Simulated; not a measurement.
# TaF3: compression at zero temperature

The task here is to estimate one member of a computed series from the others.

Method: DFT PBEsol, scalar-relativistic, plane waves, PAW.

3 further runs of the same task are left out: 3 set aside as unsound or not needed.

### The system as given

Symmetry: Pm-3m, No. 221, cubic system. The conventional cell has a = 4.076 Å, b = 4.076 Å, c = 4.076 Å, α = 90.00°, β = 90.00°, γ = 90.00°. Around Ta (site symmetry m-3m) lie 6 F at 2.04 Å. F (site symmetry 4/mmm) is surrounded by 2 Ta at 2.04 Å.

Coordinates:

```xyz
4
Lattice="4.0755 0.0000 0.0000 0.0000 4.0755 0.0000 0.0000 0.0000 4.0755" Properties=species:S:1:pos:R:3 pbc="T T T"
Ta    0.0000    0.0000    0.0000
F     2.0378    0.0000    0.0000
F     0.0000    2.0378    0.0000
F     0.0000    0.0000    2.0378
```

This cell was relaxed beforehand with the same method: volume 16.92 Å³/atom, gap on the mesh none (metal).

Set-up of the first run:

Contents of input.yaml:

```yaml
crystal:
  lattice:
    - [4.1145500632, 0.0, 0.0]
    - [0.0, 4.1145500632, 0.0]
    - [0.0, 0.0, 4.1145500632]
  atoms:
    - { symbol: Ta, position: [0.0, 0.0, 0.0] }
    - { symbol: F, position: [0.5, 0.0, 0.0] }
    - { symbol: F, position: [0.0, 0.5, 0.0] }
    - { symbol: F, position: [0.0, 0.0, 0.5] }
basis:
  ecutwfc: 420
kpoints:
  mp_grid: { grid: [10, 10, 10] }
hamiltonian:
  xc: pbesol
scf:
  occupations: { method: gaussian, width: 0.1 }
output:
  forces: true
  stress: true
  eigenvalues: true
relax:
  adjacent_minimum: "off"
  f_tol: 0.008
  max_steps: 50
  cell: { stress_tol: 0.08, p_target: -3.0 }
```

On the command line:

```bash
$ dft run input.yaml --threads 1 --pin off --max-ram 2560MiB --backend cpu --events-out ev --progress --plain --runs-dir out
```

Steps of the session up to this table: Relaxing at -3 GPa; Relaxing at 3 GPa; 8 GPa; Relaxing at 15 GPa; Target pressure 30 GPa; 60 GPa.

One of the session's tables, all rows but one given; the rest of the session is left out.

Lengths are those of the vectors of the cell that was run:

```
P (GPa)  V (Å³/atom)  a (Å)  b (Å)  c (Å)  ΔH (eV/atom)
     -3        17.41  4.115  4.115  4.115        -0.321
      0        16.92  4.076  4.076  4.076         0.000
      3        16.51  4.042  4.042  4.042         0.313
      8            ?      ?      ?      ?             ?
     15        15.28  3.939  3.939  3.939         1.500
     30        14.20  3.844  3.844  3.844         2.877
     60        12.81  3.714  3.714  3.714         5.396
```

**Question.** Estimate the row for P (GPa) = 8.

Worked estimate for «V (Å³/atom)». A straight line through the neighbours (3, 16.51) and (15, 15.28) gives 16.51 + (15.28 − 16.51) × (8 − 3) / (15 − 3) = 16.00; a parabola fitted to 4 rows on both sides gives 15.96.

As computed: V (Å³/atom): 15.94; a (Å): 3.995; b (Å): 3.995; c (Å): 3.995; ΔH (eV/atom): 0.819. In «V (Å³/atom)» the line misses by +0.06 and the parabola by +0.02.

ΔH is E + PV over the energy at zero pressure; a, b and c are the vectors of the computed cell. 

Limits of these values: Other structures may take over in this range; these runs cannot find them.

Time and hardware: 7 timed runs behind this (inputs of 4 atoms) took 11 to 34 s of wall time each (median 14 s), on one thread of Arm Neoverse V1. Of these: PBEsol cell relaxation, 18 s. The hosts were shared, and the program was a development build.
